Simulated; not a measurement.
Ti:

```
Ti
1.0
    -1.64100    1.64100    1.64100
     1.64100   -1.64100    1.64100
     1.64100    1.64100   -1.64100
Ti
1
Direct
  0.00000 0.00000 0.00000
```

This isn't the form of Ti at room conditions, which is hcp.

Base run:

```yaml
Program: an electronic-structure code
Functional: PBEsol
Potentials_or_basis: all-electron LAPW, scalar-relativistic
Cutoff: 227 eV (chosen from the basis error)
Basis_error_allowed: 0.001 eV/atom
k_mesh: 11 × 11 × 11
Occupations: fermi-dirac, width 0.05 eV
Spin: no spin polarisation
```

Its results: pressure -6.8 GPa.

The run is repeated on the same cell with these changes: functional from PBEsol to r2SCAN. What comes out?

Pressure -2.8 GPa.

Of two timed runs behind this, the shorter took 2.1 s of wall time and the longer 2.6 s, on one thread of Intel Xeon 6975P-C (Granite Rapids). The hosts were shared, so the times are rough. The program was a development build.
